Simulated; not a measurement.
InPd:

```
CELL_PARAMETERS angstrom
3.27188 0.00000 0.00000
0.00000 3.27188 0.00000
0.00000 0.00000 3.27188
ATOMIC_POSITIONS crystal
In 0.00000 0.00000 0.00000
Pd 0.50000 0.50000 0.50000
```

The cell comes from a database or a generator and needn't be the stable form of this composition.

Program: an electronic-structure code. Alike in all runs: cell as given; smearing fermi-dirac 0.05 eV; basis error allowed 0.001 eV/atom.

Problem. Order these runs on this cell by their pressure, lowest first.
A. level PBEsol; potentials or basis all-electron LAPW, relativistic spinors; spin SOC, no magnetisation; k mesh 6 × 6 × 6; cutoff (eV) 250
B. level LDA; potentials or basis all-electron LAPW, scalar-relativistic; spin off; k mesh 8 × 8 × 8; cutoff (eV) 250
C. level PBE; potentials or basis all-electron LAPW, scalar-relativistic; spin off; k mesh 8 × 8 × 8; cutoff (eV) 250
D. level PBEsol; potentials or basis all-electron LAPW, non-relativistic; spin off; k mesh 8 × 8 × 8; cutoff (eV) 251
E. level r2SCAN; potentials or basis all-electron LAPW, scalar-relativistic; spin off; k mesh 8 × 8 × 8; cutoff (eV) 250

Solution. B (-7.0 GPa), A (-2.8 GPa), E (-0.5 GPa), D (2.0 GPa), C (3.6 GPa).

Caveats: the k mesh is thin for a metal, which can move the energy by tens of meV per atom (some runs); relativity is left out, which matters for the heavier elements (some runs).

Not every run made on this cell is shown here.

Wall-clock times with 2 atoms in the input: PBEsol band structure, 8 s; LDA band structure, 18 s; PBE single point, 22 s; r2SCAN band structure, 23 s; PBEsol band structure with spin-orbit coupling, 47 s. They ran on one thread of various Arm Neoverse and Intel Xeon processors. Each time covers all that its run computed. The hosts were shared with other jobs. The program was a development build.
